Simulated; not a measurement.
# AlAs (F-43m): a series of runs

One crystal, AlAs, is run at these levels: PBE, PBEsol; tasks: single point.

Everything below comes from runs of the program. Logs are shortened: lines on timing, memory, paths and dates and some standing lists are left out, and cuts for length are marked.

**1. Starting point**

It takes space group F-43m (No. 216, cubic). The conventional cell has a = 5.661 Å, b = 5.661 Å, c = 5.661 Å, α = 90.00°, β = 90.00°, γ = 90.00°. Around As (site symmetry -43m) lie 4 Al at 2.45 Å. Around Al (site symmetry -43m) lie 4 As at 2.45 Å.

**2. Single point, PBE**

Contents of input.yaml:

```yaml
crystal:
  lattice:
    - [0.0, 2.8304, 2.8304]
    - [2.8304, 0.0, 2.8304]
    - [2.8304, 2.8304, 0.0]
  atoms:
    - { symbol: As, position: [0.75, 0.75, 0.75] }
    - { symbol: Al, position: [0.0, 0.0, 0.0] }
kpoints:
  mp_grid: { grid: [8, 8, 8] }
scf:
  occupations: { method: gaussian, width: 0.026 }
hamiltonian:
  xc: pbe
  pseudopotentials: { kind: all_electron, lapw: { basis_error: 0.001 } }
output:
  forces: true
  stress: true
  eigenvalues: true
```

Potentials or basis: all-electron LAPW, scalar-relativistic.

The run is started by

```
$ dft run input.yaml --threads 1 --pin off --max-ram 3072MiB --backend cpu --events-out ev --progress --plain --runs-dir out
```

Standard output:

```text
Warning: RAYON_NUM_THREADS=1 ignored (pool sized by the plan → 1); use --threads N
LAPW: plane waves up to 8.220 Å⁻¹, error target 1.0e-3 eV per atom; small_component_spin mean_spin; Al in spheres of 1.140 Å, 11 of its electrons in bands, Dirac shells []; As in spheres of 1.311 Å, 23 of its electrons in bands, Dirac shells [] (how accurate: hamiltonian.pseudopotentials.lapw.basis_error, Limitations)
Engine: dft, x86_64-unknown-linux-gnu
Pseudopotentials: kind: all_electron
Pseudopotential: As, LAPW, valence charge 23, lapw/all_electron/scalar/gaussian/As, Koelling and Harmon's equation, gaussian nucleus
Pseudopotential: Al, LAPW, valence charge 11, lapw/all_electron/scalar/gaussian/Al, Koelling and Harmon's equation, gaussian nucleus
Functional definition: PBE
  parameter kappa = 0.804
  parameter beta = 0.06672455060314922
  exchange = pbe_x(kappa = kappa, mu = beta*pi^2/3)
  correlation = pbe_c(beta = beta)
Crystal: 2 atoms, lattice volume = 45.350 Å³
Basis set: ecut = 257.41313520957766 eV, 411 PW (Γ), exchange–correlation at level 2
Bands: 21, of which v1, the nominal top of the filled ones, is band 17 counted from 1 (16 counted from 0)
Symmetry: 24 space group operations
Space group: F-43m (ITA 216), of the structure as read, at distance tolerance 3.6e-5 Å
k-points: 29 of 512 (time reversal used)
Non-local potential: As, projectors of the file, none
Non-local potential: Al, projectors of the file, none
Initial density: superposition of atomic densities (chi_scale 0.1, normalization cell, long waves kept (reshape's long-wave potential 0.00 eV rms))
Initial wavefunctions: plane waves of lowest kinetic energy (no species holds an atomic orbital)
Functional: x = pbe(κ = 0.804, μ = 0.2195149727645171), c = pbe(β = 0.06672455060314922)
iter 1 solved again at ethr=2.57e-3 eV; its pass at ethr=1.00e-1 eV (dr2=8.74e-1 eV) is discarded
SCF iter   1: F=—  HF=-68132.625125 eV  |F-HF|=—  |Δ(HF+E_count)|=         —  Δρ=3.60e-2  dr2=8.75e-1  ethr=2.57e-3  ⟨swp⟩=2.0  Hψ=4006  notcnv=0
preconditioner: auto → none  [insulator: Δε(μ)=1.929 eV  Ē_g=10.165 eV  σ=0.026 eV  W_gap=1.00  n_scr=14 (ndim 8)  ℏωp=15.6 eV  f_vac=0.009  D(μ)=0.00/eV (n_scr^D=0)  ε∞_Penn≈3.4]
iter 2 solved again at ethr=2.19e-4 eV; its pass at ethr=2.57e-3 eV (dr2=7.45e-2 eV) is discarded
SCF iter   2: F=—  HF=-68132.421001 eV  |F-HF|=—  |Δ(HF+E_count)|=   2.04e-1  Δρ=1.32e-2  dr2=7.46e-2  ethr=2.19e-4  ⟨swp⟩=2.0  Hψ=3155  notcnv=0
SCF iter   3: F=—  HF=-68132.414699 eV  |F-HF|=—  |Δ(HF+E_count)|=   6.30e-3  Δρ=4.40e-3  dr2=9.91e-3  ethr=2.19e-4  ⟨swp⟩=2.0  Hψ=1823  notcnv=0
SCF iter   4: F=—  HF=-68132.413858 eV  |F-HF|=—  |Δ(HF+E_count)|=         —  Δρ=6.95e-4  dr2=1.26e-4  ethr=2.91e-5  ⟨swp⟩=2.0  Hψ=1794  notcnv=0
the basis was enlarged: its passes take 276.0 KiB over the memory plan, 1 of 1 planned eigensolver slots
SCF iter   5: F=—  HF=-68132.413751 eV  |F-HF|=—  |Δ(HF+E_count)|=   1.07e-4  Δρ=1.88e-4  dr2=1.19e-5  ethr=3.69e-7  ⟨swp⟩=3.0  Hψ=1775  notcnv=0
SCF iter   6: F=—  HF=-68132.413769 eV  |F-HF|=—  |Δ(HF+E_count)|=   1.74e-5  Δρ=2.90e-5  dr2=2.21e-7  ethr=3.49e-8  ⟨swp⟩=3.0  Hψ=1814  notcnv=0
SCF iter   7: F=-68132.413769 eV  HF=-68132.413769 eV  |F-HF|=2.49e-8  |Δ(HF+E_count)|=   6.23e-7  Δρ=5.40e-6  dr2=1.08e-8  ethr=6.51e-10  ⟨swp⟩=3.0  Hψ=1823  notcnv=0
SCF 1 converged in 7 iterations: F = -68132.413769 eV  dr2 = 1.08e-8
SCF converged after 7 iterations
Free energy (F): -68132.413769 eV
Harris-Foulkes:  -68132.413769 eV  (|F-HF|=2.49e-8)
Internal energy: -68132.413769 eV  (E = F + TS)
E sigma→0 (E₀):  -68132.413769 eV
Fermi energy:    8.080471 eV
--- Per-component energies (eV) ---
  E_band       = -1854.477086
  E_kinetic    = 69520.656550
  E_xc         = -2789.727948
  E_electrostatic = -134863.342371  (all electrons and nuclei)
  E_smearing   = -0.000000  (= −TS)
  E_closure    = 0.000000  (closes the sum)
  E_atoms      = -68123.041837  (free atoms, spherical and without spin; not in F)
  Σ components = -68132.413769   (vs F -68132.413769, Δ=0.00e0)
  Basis errors (estimates in eV, not in F): energy 4.4e-4 per atom: plane waves 4.0e-4 (2.4e-4 summed), levels above the bands 0.0e0, relativity 2.0e-8, radial functions 4.2e-5, core shells 4.9e-11; eigenvalues (radial functions only) 1.2e-6; not estimated: angular momenta, meshes, grids; target (lapw.basis_error) 1.0e-3; muffin-tin radii Al 1.140 Å, As 1.311 Å
--- Forces (eV/Å), atoms counted from 1 ---
  atom   1  As     0.00000000     0.00000000    -0.00000000
  atom   2  Al    -0.00000000     0.00000000     0.00000000
  max |Σ_I F_I| component: 1.85e-17 eV/Å
--- Stress (GPa, compression-positive) ---
        2.568425      -0.000000      -0.000000
       -0.000000       2.568425       0.000000
       -0.000000       0.000000       2.568425
  P = ⅓ Tr σ = 2.5684 GPa (25.684 kbar)
--- Band table (eV; the first three rows and the last of 29) ---
  k-point 0: bands = ["-176.5957", "-119.9677", "-119.9677", "-119.9677", "-95.5109", "-56.9740", "-56.9740", "-56.9740", "-27.0221", "-27.0221", "-27.0221", "-27.0116", "-27.0116", "-4.5085", "7.3589", "7.3589", "7.3589", "9.4120", "11.6579", "11.6579", "11.6579"]
  k-point 1: bands = ["-176.5957", "-119.9677", "-119.9677", "-119.9677", "-95.5109", "-56.9741", "-56.9741", "-56.9741", "-27.0220", "-27.0219", "-27.0219", "-27.0116", "-27.0116", "-4.3557", "5.9343", "7.1983", "7.1983", "10.1573", "11.9399", "11.9399", "12.0629"]
  k-point 2: bands = ["-176.5957", "-119.9677", "-119.9677", "-119.9677", "-95.5109", "-56.9742", "-56.9741", "-56.9741", "-27.0220", "-27.0216", "-27.0216", "-27.0115", "-27.0115", "-3.9320", "3.9778", "6.8812", "6.8812", "9.9796", "12.2818", "12.2818", "13.8148"]
  k-point 28: bands = ["-176.5957", "-119.9677", "-119.9677", "-119.9677", "-95.5109", "-56.9742", "-56.9742", "-56.9741", "-27.0218", "-27.0213", "-27.0202", "-27.0118", "-27.0111", "-2.5117", "2.2784", "4.1878", "4.5419", "11.6915", "13.0086", "13.0735", "13.4282"]
```

Run time: 13 s. Hardware: 1 thread of Intel Xeon at 2.50GHz (Skylake/Cascade Lake), shared host; peak memory 0.29 GiB.

Results:

| Quantity | Value |
| --- | --- |
| Free energy | -68132.4138 eV |
| Pressure | 2.6 GPa |
| Band gap on the k mesh | 1.44 eV, indirect (least direct gap 2.05 eV) |

**3. Single point, PBEsol**

Edit input.yaml of step 2 so:

```diff
@@ -11,5 +11,5 @@
 scf:
-  occupations: { method: gaussian, width: 0.026 }
+  occupations: { method: gaussian, width: 0.1 }
 hamiltonian:
-  xc: pbe
+  xc: pbesol
   pseudopotentials: { kind: all_electron, lapw: { basis_error: 0.001 } }
```

Potentials or basis: all-electron LAPW, scalar-relativistic.

The run is started by

```
$ dft run input.yaml --threads 1 --pin off --max-ram 3072MiB --backend cpu --events-out ev --progress --plain --runs-dir out
```

Run time: 19 s. Hardware: 1 thread of Intel Xeon at 2.50GHz (Skylake/Cascade Lake), shared host; peak memory 0.29 GiB.

It converged, with:

```
Free energy            : -68076.2809 eV
Pressure               : 0.5 GPa
Band gap on the k mesh : 1.33 eV, indirect (least direct gap 1.96 eV)
```

Levels at points of the mesh, in eV from the valence-band top:
| k point | band 14 | band 15 | band 16 | band 17 | band 18 | band 19 | band 20 | band 21 |
| --- | --- | --- | --- | --- | --- | --- | --- | --- |
| (0.00, 0.00, 0.00) | -11.89 | 0.00 | 0.00 | 0.00 | 1.96 | 4.27 | 4.27 | 4.27 |
| (0.00, 0.00, -0.50) | -10.47 | -5.59 | -0.82 | -0.82 | 2.08 | 4.64 | 4.64 | 7.59 |
| (0.00, -0.50, -0.50) | -9.92 | -5.43 | -2.18 | -2.18 | 1.33 | 2.23 | 10.28 | 10.28 |

**4. Single point, PBE**

Edit input.yaml of step 3 so:

```diff
@@ -11,5 +11,5 @@
 scf:
-  occupations: { method: gaussian, width: 0.1 }
+  occupations: { method: gaussian, width: 0.012 }
 hamiltonian:
-  xc: pbesol
+  xc: pbe
   pseudopotentials: { kind: all_electron, lapw: { basis_error: 0.001 } }
```

Potentials or basis: all-electron LAPW, scalar-relativistic.

The run is started by

```
$ dft run input.yaml --threads 1 --pin off --max-ram 3072MiB --backend cpu --events-out ev --progress --plain --runs-dir out
```

Standard output:

```text
Warning: RAYON_NUM_THREADS=1 ignored (pool sized by the plan → 1); use --threads N
LAPW: plane waves up to 8.220 Å⁻¹, error target 1.0e-3 eV per atom; small_component_spin mean_spin; Al in spheres of 1.140 Å, 11 of its electrons in bands, Dirac shells []; As in spheres of 1.311 Å, 23 of its electrons in bands, Dirac shells [] (how accurate: hamiltonian.pseudopotentials.lapw.basis_error, Limitations)
[... 9 set-up lines as earlier in the session ...]
Crystal: 2 atoms, lattice volume = 45.350 Å³
Basis set: ecut = 257.41313520957766 eV, 411 PW (Γ), exchange–correlation at level 2
Bands: 21, of which v1, the nominal top of the filled ones, is band 17 counted from 1 (16 counted from 0)
[... 2 set-up lines as earlier in the session ...]
k-points: 29 of 512 (time reversal used)
[... 5 set-up lines as earlier in the session ...]
iter 1 solved again at ethr=2.57e-3 eV; its pass at ethr=1.00e-1 eV (dr2=8.74e-1 eV) is discarded
SCF iter   1: F=—  HF=-68132.625125 eV  |F-HF|=—  |Δ(HF+E_count)|=         —  Δρ=3.60e-2  dr2=8.75e-1  ethr=2.57e-3  ⟨swp⟩=2.0  Hψ=4006  notcnv=0
preconditioner: auto → none  [insulator: Δε(μ)=1.929 eV  Ē_g=10.165 eV  σ=0.012 eV  W_gap=1.00  n_scr=14 (ndim 8)  ℏωp=15.6 eV  f_vac=0.009  D(μ)=0.00/eV (n_scr^D=0)  ε∞_Penn≈3.4]
iter 2 solved again at ethr=2.19e-4 eV; its pass at ethr=2.57e-3 eV (dr2=7.45e-2 eV) is discarded
SCF iter   2: F=—  HF=-68132.421001 eV  |F-HF|=—  |Δ(HF+E_count)|=   2.04e-1  Δρ=1.32e-2  dr2=7.46e-2  ethr=2.19e-4  ⟨swp⟩=2.0  Hψ=3180  notcnv=0
SCF iter   3: F=—  HF=-68132.414699 eV  |F-HF|=—  |Δ(HF+E_count)|=   6.30e-3  Δρ=4.40e-3  dr2=9.90e-3  ethr=2.19e-4  ⟨swp⟩=2.0  Hψ=1823  notcnv=0
SCF iter   4: F=—  HF=-68132.413858 eV  |F-HF|=—  |Δ(HF+E_count)|=         —  Δρ=6.95e-4  dr2=1.26e-4  ethr=2.91e-5  ⟨swp⟩=2.0  Hψ=1823  notcnv=0
the basis was enlarged: its passes take 276.0 KiB over the memory plan, 1 of 1 planned eigensolver slots
SCF iter   5: F=—  HF=-68132.413751 eV  |F-HF|=—  |Δ(HF+E_count)|=   1.07e-4  Δρ=1.88e-4  dr2=1.19e-5  ethr=3.69e-7  ⟨swp⟩=3.0  Hψ=1778  notcnv=0
SCF iter   6: F=—  HF=-68132.413769 eV  |F-HF|=—  |Δ(HF+E_count)|=   1.74e-5  Δρ=2.90e-5  dr2=2.21e-7  ethr=3.49e-8  ⟨swp⟩=3.0  Hψ=1819  notcnv=0
SCF iter   7: F=-68132.413769 eV  HF=-68132.413769 eV  |F-HF|=2.50e-8  |Δ(HF+E_count)|=   6.22e-7  Δρ=5.40e-6  dr2=1.08e-8  ethr=6.51e-10  ⟨swp⟩=3.0  Hψ=1823  notcnv=0
SCF 1 converged in 7 iterations: F = -68132.413769 eV  dr2 = 1.08e-8
SCF converged after 7 iterations
Free energy (F): -68132.413769 eV
Harris-Foulkes:  -68132.413769 eV  (|F-HF|=2.50e-8)
Internal energy: -68132.413769 eV  (E = F + TS)
E sigma→0 (E₀):  -68132.413769 eV
Fermi energy:    8.080471 eV
--- Per-component energies (eV) ---
  E_band       = -1854.477085
  E_kinetic    = 69520.656551
  E_xc         = -2789.727948
  E_electrostatic = -134863.342372  (all electrons and nuclei)
  E_smearing   = -0.000000  (= −TS)
  E_closure    = 0.000000  (closes the sum)
  E_atoms      = -68123.041837  (free atoms, spherical and without spin; not in F)
  Σ components = -68132.413769   (vs F -68132.413769, Δ=0.00e0)
  Basis errors (estimates in eV, not in F): energy 4.4e-4 per atom: plane waves 4.0e-4 (2.4e-4 summed), levels above the bands 0.0e0, relativity 2.0e-8, radial functions 4.2e-5, core shells 4.9e-11; eigenvalues (radial functions only) 1.2e-6; not estimated: angular momenta, meshes, grids; target (lapw.basis_error) 1.0e-3; muffin-tin radii Al 1.140 Å, As 1.311 Å
--- Forces (eV/Å), atoms counted from 1 ---
  atom   1  As     0.00000000     0.00000000     0.00000000
  atom   2  Al    -0.00000000     0.00000000    -0.00000000
  max |Σ_I F_I| component: 2.43e-17 eV/Å
--- Stress (GPa, compression-positive) ---
        2.568425       0.000000      -0.000000
        0.000000       2.568425       0.000000
       -0.000000       0.000000       2.568425
  P = ⅓ Tr σ = 2.5684 GPa (25.684 kbar)
--- Band table (eV; the first three rows and the last of 29) ---
  k-point 0: bands = ["-176.5957", "-119.9677", "-119.9677", "-119.9677", "-95.5109", "-56.9740", "-56.9740", "-56.9740", "-27.0221", "-27.0221", "-27.0221", "-27.0116", "-27.0116", "-4.5085", "7.3589", "7.3589", "7.3589", "9.4120", "11.6579", "11.6579", "11.6579"]
  k-point 1: bands = ["-176.5957", "-119.9677", "-119.9677", "-119.9677", "-95.5109", "-56.9741", "-56.9741", "-56.9741", "-27.0220", "-27.0219", "-27.0219", "-27.0116", "-27.0116", "-4.3557", "5.9343", "7.1983", "7.1983", "10.1573", "11.9399", "11.9399", "12.0629"]
  k-point 2: bands = ["-176.5957", "-119.9677", "-119.9677", "-119.9677", "-95.5109", "-56.9742", "-56.9741", "-56.9741", "-27.0220", "-27.0216", "-27.0216", "-27.0115", "-27.0115", "-3.9320", "3.9778", "6.8812", "6.8812", "9.9796", "12.2818", "12.2818", "13.8148"]
  k-point 28: bands = ["-176.5957", "-119.9677", "-119.9677", "-119.9677", "-95.5109", "-56.9742", "-56.9742", "-56.9741", "-27.0218", "-27.0213", "-27.0202", "-27.0118", "-27.0111", "-2.5117", "2.2784", "4.1878", "4.5419", "11.6915", "13.0086", "13.0735", "13.4282"]
```

It took 20 s on 1 thread of Intel Xeon at 2.50GHz (Skylake/Cascade Lake), shared host; peak memory 0.29 GiB.

What came out:

```
Free energy            : -68132.4138 eV
Pressure               : 2.6 GPa
Band gap on the k mesh : 1.44 eV, indirect (least direct gap 2.05 eV)
```

A k mesh can miss the band edges. As with any semilocal functional, this PBE gap is likely too small.

**5. Summary**

| level | cutoff (eV) | smearing | gap on the mesh (eV) | pressure (GPa) |
| --- | --- | --- | --- | --- |
| PBE | 257 | gaussian 0.026 eV | 1.44 | 2.6 |
| PBEsol | 258 | gaussian 0.1 eV | 1.33 | 0.5 |
| PBE | 257 | gaussian 0.012 eV | 1.44 | 2.6 |

Alike in all rows: task single point; potentials or basis all-electron LAPW, scalar-relativistic; no spin polarisation; cell as given; k mesh 8 × 8 × 8; basis error allowed 0.001 eV/atom.

On the cell as given the gap runs from 1.33 eV (PBEsol) to 1.44 eV (PBE). The pressure there spans 0.5 GPa (PBEsol) to 2.6 GPa (PBE); a positive pressure means that this level wants a larger cell, a negative one a smaller.

Compare energies only between runs with the same functional and basis.
